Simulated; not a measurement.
# VFe: course of a relaxation

Method: DFT PBEsol, scalar-relativistic, plane waves, PAW. Settings: 420 eV cutoff, 14×14×14 k-mesh, Gaussian smearing of 0.10 eV, collinear spin.

What was changed: uniaxial strain along a, with b, c and atoms relaxed: -4.0 %.

Input:

```yaml
crystal:
  lattice:
    - [2.7253263125, 0.0, 0.0]
    - [0.0, 2.8672703913, 0.0]
    - [0.0, 0.0, 2.8672703913]
  atoms:
    - { symbol: V, position: [0.5, 0.5, 0.5] }
    - { symbol: Fe, position: [0.0, 0.0, 0.0], spin: 1.03 }
basis:
  ecutwfc: 420
kpoints:
  mp_grid: { grid: [14, 14, 14] }
hamiltonian:
  xc: pbesol
scf:
  occupations: { method: gaussian, width: 0.1 }
output:
  forces: true
  stress: true
  eigenvalues: true
  populations: true
magnetization:
  spin_polarized: true
relax:
  adjacent_minimum: "off"
  f_tol: 0.008
  max_steps: 40
  cell: { stress_tol: 0.05, fix: [a, angles] }
```

F is the free energy. Steps run on the plane waves of an earlier cell, but the last one, and at times one on the way, on a freshly chosen basis, so a repeated geometry can differ a little in energy. The held parts of the cell keep their stress, so P needn't end at zero.

Steps:

| step | F − F(1) (eV) | largest force component (eV/Å) | V (Å³/atom) | P (GPa) |
| --- | --- | --- | --- | --- |
| 1 | 0.0000 | 0.000 | 11.203 | 4.94 |
| 2 | -0.0024 | 0.000 | 11.297 | 2.77 |
| 3 | -0.0026 | 0.000 | 11.337 | 1.87 |
| 4 | -0.0028 | 0.000 | 11.337 | 1.88 |

Relaxed structure:

```xyz
2
Lattice="2.7253 0.0000 0.0000 0.0000 2.8844 0.0000 0.0000 0.0000 2.8844" Properties=species:S:1:pos:R:3 pbc="T T T"
V     1.3627    1.4422    1.4422
Fe    0.0000    0.0000    0.0000
```

Symmetry: P4/mmm, No. 123, tetragonal system. Conventional cell: a = 2.884 Å, b = 2.884 Å, c = 2.725 Å, α = 90.00°, β = 90.00°, γ = 90.00°. V (site symmetry 4/mmm) has 8 Fe at 2.45 Å and 2 V at 2.73 Å as nearest neighbours. Fe (site symmetry 4/mmm) is surrounded by 8 V at 2.45 Å and 2 Fe at 2.73 Å.

The run converged. The run took of the order of 60 core-seconds.